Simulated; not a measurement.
# Se on an O site in TiO2

The calculation used DFT PBE+U, scalar-relativistic, plane waves, PAW. Run with 420 eV cutoff, 2×2×2 k-mesh, Gaussian smearing of 0.01 eV, no spin polarisation, U_eff Ti 4.0 eV on d shells.

Host crystal, relaxed:

```xyz
6
Lattice="4.6404 0.0000 0.0000 0.0000 4.6404 0.0000 0.0000 0.0000 3.0061" Properties=species:S:1:pos:R:3 pbc="T T T"
Ti    2.3202    2.3202    0.0000
Ti    0.0000    0.0000    1.5031
O     3.2220    3.2220    1.5031
O     3.7385    0.9019    0.0000
O     0.9019    3.7385    0.0000
O     1.4183    1.4183    1.5031
```

Supercell of 24 atoms, rows in host cell vectors: 1 -1 0; 1 1 0; -1 0 2. Atoms relax at the host's cell, keeping the symmetry that the supercell leaves at the site. The cell is small, so energies carry finite-size errors of tenths of an eV. The host's Kohn–Sham gap is 2.26 eV.

Defect: Se on an O site set at (0.694, 0.694, 0.500) of the host cell. Before relaxation its nearest neighbours are 2 Ti at 1.97 Å, 1 Ti at 2.01 Å.

| charge | moment (μB) | largest move (Å) | atoms near the site |
| --- | --- | --- | --- |
| 0 | 0.00 | 0.37 | 1 Ti at 2.24 Å, 2 Ti at 2.36 Å, 1 O at 2.49 Å |

Wall time of the runs with 24 atoms in the input, where recorded: PBE+U single point, 4.6 s; PBE+U relaxation, 53 s. They ran on 4 threads of Arm Neoverse V1. The times give a sense of scale, and aren't a controlled comparison. The machines were shared with other jobs. The program was a development build.
